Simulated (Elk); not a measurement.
# AgBr (Fm-3m) in Elk: further runs

One crystal, AgBr, is run at these levels: LDA; tasks: equation of state.

Everything below comes from runs of Elk 11.2.3 (patched build). Logs are shortened: lines on timing, memory, paths and dates and some standing lists are left out, and cuts for length are marked.

### Step 1. Starting point

It takes space group Fm-3m (No. 225, cubic). The conventional cell has a = 5.740 Å, b = 5.740 Å, c = 5.740 Å, α = 90.00°, β = 90.00°, γ = 90.00°. Ag (site symmetry m-3m) has 6 Br at 2.87 Å as nearest neighbours. Br (site symmetry m-3m) is surrounded by 6 Ag at 2.87 Å.

### Step 2. Equation of state, LDA, 22.22 Å³/atom (volume scaled by 0.94)

elk.in

```
tasks
  0

xctype
  3

rgkmax
  10.0

gmaxvr
  20.0

lmaxapw
  10

lmaxo
  8

nrmtscf
  1.5

nxlo
  2

lorbcnd
  .true.

nempty
  8

epspot
  1e-06

epsengy
  1e-05

maxscl
  120

stype
  3

swidth
  0.001837466

tforce
  .true.

sppath
  './'

avec
  0.00000000000 5.31307662532 5.31307662532
  5.31307662532 0.00000000000 5.31307662532
  5.31307662532 5.31307662532 0.00000000000

atoms
  2
  'Ag.in'
  1
  0.0000000000 0.0000000000 0.0000000000   0.000 0.000 0.000
  'Br.in'
  1
  0.5000000000 0.5000000000 0.5000000000   0.000 0.000 0.000

ngridk
  8 8 8
```

Ag.in

```
 'Ag'                                       : spsymb
 'silver'                                   : spname
  -47.0000                                  : spzn
   196631.6998                              : spmass
  0.291730E-06    2.6000    45.2731    600    : rminsp, rmt, rmaxsp, nrmt
  15                                        : nstsp
   1   0   1   2.00000  T                   : nsp, lsp, ksp, occsp, spcore
   2   0   1   2.00000  T
   2   1   1   2.00000  T
   2   1   2   4.00000  T
   3   0   1   2.00000  T
   3   1   1   2.00000  T
   3   1   2   4.00000  T
   3   2   2   4.00000  T
   3   2   3   6.00000  T
   4   0   1   2.00000  F
   4   1   1   2.00000  F
   4   1   2   4.00000  F
   4   2   2   4.00000  F
   4   2   3   6.00000  F
   5   0   1   1.00000  F
   1                                        : apword
    0.1500   0  F                           : apwe0, apwdm, apwve
   0                                        : nlx
   6                                        : nlorb
   0   2                                    : lorbl, lorbord
    0.1500   0  F                           : lorbe0, lorbdm, lorbve
    0.1500   1  F
   1   2                                    : lorbl, lorbord
    0.1500   0  F                           : lorbe0, lorbdm, lorbve
    0.1500   1  F
   2   2                                    : lorbl, lorbord
    0.1500   0  F                           : lorbe0, lorbdm, lorbve
    0.1500   1  F
   0   2                                    : lorbl, lorbord
    0.1500   0  F                           : lorbe0, lorbdm, lorbve
   -3.4920   0  T
   1   2                                    : lorbl, lorbord
    0.1500   0  F                           : lorbe0, lorbdm, lorbve
   -2.0961   0  T
   2   2                                    : lorbl, lorbord
    0.1500   0  F                           : lorbe0, lorbdm, lorbve
   -0.2735   0  T
```

Br.in

```
 'Br'                                       : spsymb
 'bromine'                                  : spname
  -35.0000                                  : spzn
   145656.0816                              : spmass
  0.338062E-06    2.4000    34.9262    500    : rminsp, rmt, rmaxsp, nrmt
  12                                        : nstsp
   1   0   1   2.00000  T                   : nsp, lsp, ksp, occsp, spcore
   2   0   1   2.00000  T
   2   1   1   2.00000  T
   2   1   2   4.00000  T
   3   0   1   2.00000  T
   3   1   1   2.00000  T
   3   1   2   4.00000  T
   3   2   2   4.00000  F
   3   2   3   6.00000  F
   4   0   1   2.00000  F
   4   1   1   2.00000  F
   4   1   2   3.00000  F
   1                                        : apword
    0.1500   0  F                           : apwe0, apwdm, apwve
   0                                        : nlx
   5                                        : nlorb
   0   2                                    : lorbl, lorbord
    0.1500   0  F                           : lorbe0, lorbdm, lorbve
    0.1500   1  F
   1   2                                    : lorbl, lorbord
    0.1500   0  F                           : lorbe0, lorbdm, lorbve
    0.1500   1  F
   2   2                                    : lorbl, lorbord
    0.1500   0  F                           : lorbe0, lorbdm, lorbve
    0.1500   1  F
   2   2                                    : lorbl, lorbord
    0.1500   0  F                           : lorbe0, lorbdm, lorbve
   -2.4430   0  T
   0   2                                    : lorbl, lorbord
    0.1500   0  F                           : lorbe0, lorbdm, lorbve
   -0.7453   0  T
```

Potentials or basis: APW+lo converged.

Started as:

```sh
$ OMP_NUM_THREADS=2 elk
```

INFO.OUT:

```text
┌─────────────────────────┐
│ Elk code version 11.2.3 │
└─────────────────────────┘

All units are atomic (Hartree, Bohr, etc.)

┌─────────────────────────────────────────────────┐
│ Ground-state run starting from atomic densities │
└─────────────────────────────────────────────────┘

Lattice vectors :
   0.000000000       5.313076625       5.313076625
   5.313076625       0.000000000       5.313076625
   5.313076625       5.313076625       0.000000000

Reciprocal lattice vectors :
 -0.5912944373      0.5912944373      0.5912944373
  0.5912944373     -0.5912944373      0.5912944373
  0.5912944373      0.5912944373     -0.5912944373

Unit cell volume      :    299.9633766
Brillouin zone volume :   0.8269349953

Muffin-tin inner radius fraction :   0.1000000000E-01

Nuclei treated as point charges

Species : 1 (Ag)
 parameters loaded from : Ag.in
 name : silver
 nuclear charge    :   -47.00000000
 electronic charge :    47.00000000
 atomic mass :    196631.6998
 muffin-tin radius :    2.600000000
 number of radial points in muffin-tin :    897
 inner part over the whole radius :   0.9903506966E-02
 number on inner part of muffin-tin    :    645
 approximate nuclear radius :   0.8648227117E-04
 number of mesh points to nuclear radius :    334
 atomic positions (lattice), magnetic fields (Cartesian) :
  1 :   0.00000000  0.00000000  0.00000000    0.00000000  0.00000000  0.00000000

Species : 2 (Br)
 parameters loaded from : Br.in
 name : bromine
 nuclear charge    :   -35.00000000
 electronic charge :    35.00000000
 atomic mass :    145656.0816
 muffin-tin radius :    2.400000000
 number of radial points in muffin-tin :    749
 inner part over the whole radius :   0.9974906002E-02
 number on inner part of muffin-tin    :    536
 approximate nuclear radius :   0.7858070945E-04
 number of mesh points to nuclear radius :    272
 atomic positions (lattice), magnetic fields (Cartesian) :
  1 :   0.50000000  0.50000000  0.50000000    0.00000000  0.00000000  0.00000000

Total number of atoms per unit cell :    2
Total muffin-tin volume :    131.5280124
 ratio of muffin-tin to unit cell volume :   0.4384802368

Spin treatment :
 spin-unpolarised

Number of Bravais lattice symmetries :   48
Number of crystal symmetries         :   48
Crystal has inversion symmetry
Real symmetric eigensolver will be used

k-point grid :      8     8     8
k-point offset :    0.000000000       0.000000000       0.000000000
k-point set is reduced with full crystal symmetry group
Total number of k-points :       29

Muffin-tin radius times maximum |G+k| :    10.00000000
 using average radius
Maximum |G+k| for APW functions       :    4.000000000
Maximum (1/2)|G+k|²                   :    8.000000000
Maximum |G| for potential and density :    20.00000000
Constant for pseudocharge density :   13
 order of it for each species :   20  20
 order of it for pair densities of each species (exact exchange by exxq0 0: 22) :   20  18
Radial integration step length :    1

G-vector grid sizes :     48    48    48
Number of G-vectors :    40677

Maximum angular momentum used for
 APW functions            :   10
 outer part of muffin-tin :    8
 inner part of muffin-tin :    2

Total nuclear charge    :   -82.00000000
Total core charge       :    46.00000000
Total valence charge    :    36.00000000
Total excess charge     :    0.000000000
Total electronic charge :    82.00000000

Effective Wigner radius, rₛ :   0.9558474606

Number of empty states         :     16
Total number of valence states :     35
Total number of core states    :     46

Conduction state local-orbitals added automatically
Third-order local-orbitals added for an l without core states : F
Total number of local-orbitals :    227

Exchange-correlation functional :      3     0     0
 Perdew-Wang/Ceperley-Alder, Phys. Rev. B 45, 13244 (1992)
 gradient requirement :    0
 local density approximation (LDA)

Smearing type :    3
[... 16 lines left out ...]

Energies :
 Fermi                       :     0.32031521312885E-01
 sum of occupied eigenvalues :     -4703.2685441390
 electron kinetic            :      8222.8290101575
 core electron kinetic       :      7789.0355321395
 Coulomb                     :     -15905.681200111
 Coulomb potential           :     -12608.461170508
 nuclear-nuclear             :     -909.53128087489
 electron-nuclear            :     -17402.757559717
 Madelung                    :     -9601.4506148567
 xc potential                :     -317.63638378882
 exchange                    :     -225.79332145448
 correlation                 :     -7.6505297231962
 electron entropic           :    -0.17264977975443E-04
 total energy                :     -7916.2960583957

Density of states at Fermi energy :    1.105502090
 (states/Hartree/unit cell)

Estimated indirect band gap :   0.8856518041E-02
 from k-point 5 to k-point 1
Estimated direct band gap   :   0.1060523673
 at k-point 1

Charges :
 core                        :    46.00000000
 valence                     :    36.00000000
 interstitial                :    2.665578682
 muffin-tins (core leakage)
  species : 1 (Ag)
   atom 1                    :    45.75631664     ( -0.1153494992E-05)
  species : 2 (Br)
   atom 1                    :    33.57810467     (  0.2265155647E-04)
 total in muffin-tins        :    79.33442132
 total calculated charge     :    81.99991948
 total charge                :    82.00000000
 error                       :   0.8051572210E-04

┌─────────────────┐
│ Loop number : 2 │
└─────────────────┘

Energies :
 Fermi                       :     0.33224027874590E-01
 sum of occupied eigenvalues :     -4703.1921847209
 electron kinetic            :      8222.7996569330
 core electron kinetic       :      7788.9897452042
 Coulomb                     :     -15905.731378613
 Coulomb potential           :     -12608.425821305
 nuclear-nuclear             :     -909.53128087489
 electron-nuclear            :     -17402.895310828
 Madelung                    :     -9601.5184679611
 xc potential                :     -317.56602034921
 exchange                    :     -225.79642490529
 correlation                 :     -7.6506121509792
 electron entropic           :    -0.16678984220675E-04
 total energy                :     -7916.3787754157

Density of states at Fermi energy :    1.063241438
 (states/Hartree/unit cell)

Estimated indirect band gap :   0.9068068822E-02
 from k-point 5 to k-point 1
Estimated direct band gap   :   0.1057725533
 at k-point 1

Charges :
 core                        :    46.00000000
 valence                     :    36.00000000
 interstitial                :    2.665043915
 muffin-tins (core leakage)
  species : 1 (Ag)
   atom 1                    :    45.75902360     ( -0.1153496214E-05)
  species : 2 (Br)
   atom 1                    :    33.57593248     (  0.2265338046E-04)
 total in muffin-tins        :    79.33495609
 total calculated charge     :    81.99991951
 total charge                :    82.00000000
 error                       :   0.8048796965E-04

RMS change in Kohn-Sham potential (target) :   0.8993247106E-01 (  0.1000000000E-05)
Absolute change in total energy (target)   :   0.8271701999E-01 (  0.1000000000E-04)

[... 12 loops left out; their totals and residuals stand in TOTENERGY.OUT and RMSDVS.OUT ...]

┌──────────────────┐
│ Loop number : 15 │
└──────────────────┘

Energies :
 Fermi                       :     0.17893672429620
 sum of occupied eigenvalues :     -4692.0740584760
 electron kinetic            :      8224.9847783574
 core electron kinetic       :      7789.4484823960
 Coulomb                     :     -15907.271695298
 Coulomb potential           :     -12607.493029840
 nuclear-nuclear             :     -909.53128087489
 electron-nuclear            :     -17407.087010763
 Madelung                    :     -9603.5251803778
 xc potential                :     -309.56580699355
 exchange                    :     -225.89065920068
 correlation                 :     -7.6530234306534
 electron entropic           :    -0.66800572622411E-05
 total energy                :     -7915.8306062517

Density of states at Fermi energy :   0.3643461451
 (states/Hartree/unit cell)

Estimated indirect band gap :   0.1381875162E-01
 from k-point 5 to k-point 1
Estimated direct band gap   :   0.9334593426E-01
 at k-point 1

Charges :
 core                        :    46.00000000
 valence                     :    36.00000000
 interstitial                :    2.657287896
 muffin-tins (core leakage)
  species : 1 (Ag)
   atom 1                    :    45.85980708     ( -0.1153519019E-05)
  species : 2 (Br)
   atom 1                    :    33.48290502     (  0.2239831620E-04)
 total in muffin-tins        :    79.34271210
 total calculated charge     :    81.99992097
 total charge                :    82.00000000
 error                       :   0.7903091563E-04

RMS change in Kohn-Sham potential (target) :   0.1523029728E-07 (  0.1000000000E-05)
Absolute change in total energy (target)   :   0.8422588508E-05 (  0.1000000000E-04)

Convergence targets achieved

┌──────────────────┐
│ Loop number : 16 │
└──────────────────┘

Energies :
 Fermi                       :     0.17893671653641
 sum of occupied eigenvalues :     -4692.0740592341
 electron kinetic            :      8224.9847777540
 core electron kinetic       :      7789.4484823914
 Coulomb                     :     -15907.271695403
 Coulomb potential           :     -12607.493030155
 nuclear-nuclear             :     -909.53128087489
 electron-nuclear            :     -17407.087010981
 Madelung                    :     -9603.5251803259
 xc potential                :     -309.56580683321
 exchange                    :     -225.89065920832
 correlation                 :     -7.6530234308468
 electron entropic           :    -0.66800553712973E-05
 total energy                :     -7915.8306069685

Density of states at Fermi energy :   0.3643460233
 (states/Hartree/unit cell)

Estimated indirect band gap :   0.1381875294E-01
 from k-point 5 to k-point 1
Estimated direct band gap   :   0.9334593329E-01
 at k-point 1

Charges :
 core                        :    46.00000000
 valence                     :    36.00000000
 interstitial                :    2.657287899
 muffin-tins (core leakage)
  species : 1 (Ag)
   atom 1                    :    45.85980710     ( -0.1153519399E-05)
  species : 2 (Br)
   atom 1                    :    33.48290500     (  0.2239831565E-04)
 total in muffin-tins        :    79.34271210
 total calculated charge     :    81.99992097
 total charge                :    82.00000000
 error                       :   0.7903091647E-04

┌──────────────────────────────┐
│ Self-consistent loop stopped │
└──────────────────────────────┘

Wrote STATE.OUT

Forces :
 species :    1 (Ag)
  atom :    1
   Hellmann-Feynman          :     0.00000000   -0.00000000    0.00000000
   IBS                       :    -0.00000000    0.00000000   -0.00000000
   total force               :    -0.00000000   -0.00000000   -0.00000000
   total magnitude           :     0.00000000
 species :    2 (Br)
  atom :    1
   Hellmann-Feynman          :     0.00000000   -0.00000000    0.00000000
   IBS                       :    -0.00000000    0.00000000   -0.00000000
   total force               :     0.00000000    0.00000000    0.00000000
   total magnitude           :     0.00000000
```

It took 56 s on 2 threads of Arm Neoverse N1, shared host; peak memory 0.19 GiB.

Results:

```
Free energy            : -215400.7241 eV
Band gap on the k mesh : 0.38 eV, indirect (least direct gap 2.54 eV)
```

### Step 3. Equation of state, LDA, 22.70 Å³/atom (volume scaled by 0.96)

elk.in: that of step 2 with these lines changed.

```diff
@@ -52,5 +52,5 @@
 avec
-  0.00000000000 5.31307662532 5.31307662532
-  5.31307662532 0.00000000000 5.31307662532
-  5.31307662532 5.31307662532 0.00000000000
+  0.00000000000 5.35049389082 5.35049389082
+  5.35049389082 0.00000000000 5.35049389082
+  5.35049389082 5.35049389082 0.00000000000
```

Ag.in is that of step 2.

Br.in is that of step 2.

Potentials or basis: APW+lo converged.

Started as:

```sh
$ OMP_NUM_THREADS=2 elk
```

It took 57 s on 2 threads of Arm Neoverse N1, shared host; peak memory 0.19 GiB.

Results (log left out):

* Free energy: -215400.7133 eV
* Band gap on the k mesh: 0.37 eV, indirect (least direct gap 2.46 eV)

### Step 4. Equation of state, LDA, 23.17 Å³/atom (volume scaled by 0.98)

elk.in: that of step 3 with these lines changed.

```diff
@@ -52,5 +52,5 @@
 avec
-  0.00000000000 5.35049389082 5.35049389082
-  5.35049389082 0.00000000000 5.35049389082
-  5.35049389082 5.35049389082 0.00000000000
+  0.00000000000 5.38739501468 5.38739501468
+  5.38739501468 0.00000000000 5.38739501468
+  5.38739501468 5.38739501468 0.00000000000
```

Ag.in is that of step 3.

Br.in is that of step 3.

Started as:

```sh
$ OMP_NUM_THREADS=2 elk
```

It took 57 s on 2 threads of Arm Neoverse N1, shared host; peak memory 0.2 GiB.

Results (log left out):

- Free energy: -215400.6963 eV
- Band gap on the k mesh: 0.37 eV, indirect (least direct gap 2.38 eV)

### Step 5. Equation of state, LDA, 23.64 Å³/atom

elk.in: that of step 4 with these lines changed.

```diff
@@ -52,5 +52,5 @@
 avec
-  0.00000000000 5.38739501468 5.38739501468
-  5.38739501468 0.00000000000 5.38739501468
-  5.38739501468 5.38739501468 0.00000000000
+  0.00000000000 5.42379743659 5.42379743659
+  5.42379743659 0.00000000000 5.42379743659
+  5.42379743659 5.42379743659 0.00000000000
```

Ag.in is that of step 4.

Br.in is that of step 4.

Started as:

```sh
$ OMP_NUM_THREADS=2 elk
```

Wall time 59 s (2 threads of Arm Neoverse N1, shared host); peak memory 0.2 GiB.

It converged, with:

| Property | Result |
| --- | --- |
| Free energy | -215400.6740 eV |
| Band gap on the k mesh | 0.38 eV, indirect (least direct gap 2.31 eV) |

### Step 6. Equation of state, LDA, 24.12 Å³/atom (volume scaled by 1.02)

elk.in: that of step 5 with these lines changed.

```diff
@@ -52,5 +52,5 @@
 avec
-  0.00000000000 5.42379743659 5.42379743659
-  5.42379743659 0.00000000000 5.42379743659
-  5.42379743659 5.42379743659 0.00000000000
+  0.00000000000 5.45971767165 5.45971767165
+  5.45971767165 0.00000000000 5.45971767165
+  5.45971767165 5.45971767165 0.00000000000
```

Ag.in is that of step 5.

Br.in is that of step 5.

Potentials or basis: APW+lo converged.

Started as:

```sh
$ OMP_NUM_THREADS=2 elk
```

It took 60 s on 2 threads of Arm Neoverse N1, shared host; peak memory 0.2 GiB.

The run converged. Its results:

| Item | Value |
| --- | --- |
| Free energy | -215400.6468 eV |
| Band gap on the k mesh | 0.38 eV, indirect (least direct gap 2.24 eV) |

### Step 7. Equation of state, LDA, 24.59 Å³/atom (volume scaled by 1.04)

elk.in: that of step 6 with these lines changed.

```diff
@@ -52,5 +52,5 @@
 avec
-  0.00000000000 5.45971767165 5.45971767165
-  5.45971767165 0.00000000000 5.45971767165
-  5.45971767165 5.45971767165 0.00000000000
+  0.00000000000 5.49517137735 5.49517137735
+  5.49517137735 0.00000000000 5.49517137735
+  5.49517137735 5.49517137735 0.00000000000
```

Ag.in is that of step 6.

Br.in is that of step 6.

Started as:

```sh
$ OMP_NUM_THREADS=2 elk
```

Run time: 61 s. Hardware: 2 threads of Arm Neoverse N1, shared host; peak memory 0.2 GiB.

The run converged. Its results:

```yaml
Free_energy: -215400.6157 eV
Band_gap_on_the_k_mesh: 0.38 eV, indirect (least direct gap 2.18 eV)
```

### Step 8. Equation of state, LDA, 25.06 Å³/atom (volume scaled by 1.06)

elk.in: that of step 7 with these lines changed.

```diff
@@ -52,5 +52,5 @@
 avec
-  0.00000000000 5.49517137735 5.49517137735
-  5.49517137735 0.00000000000 5.49517137735
-  5.49517137735 5.49517137735 0.00000000000
+  0.00000000000 5.53017341262 5.53017341262
+  5.53017341262 0.00000000000 5.53017341262
+  5.53017341262 5.53017341262 0.00000000000
```

Ag.in is that of step 7.

Br.in is that of step 7.

Started as:

```sh
$ OMP_NUM_THREADS=2 elk
```

It took 62 s on 2 threads of Arm Neoverse N1, shared host; peak memory 0.2 GiB.

The run converged. Its results:

```
Free energy            : -215400.5810 eV
Band gap on the k mesh : 0.39 eV, indirect (least direct gap 2.12 eV)
```

### Step 9. Equation of state, LDA

Potentials or basis: APW+lo converged.

This step only gathers the single runs of the series.

Results:

| Item | Value |
| --- | --- |
| Equilibrium volume | 21.76 Å³/atom (rough: see the caveat) |
| Bulk modulus | 63 GPa (rough) |

Energy against volume, from the lowest point:
```csv
volume (Å³/atom),energy (meV/atom)
22.225,0.00
22.698,5.39
23.171,13.88
23.644,25.07
24.116,38.63
24.589,54.20
25.062,71.58
```

Caveat: the minimum lies near or beyond the end of the volumes run.
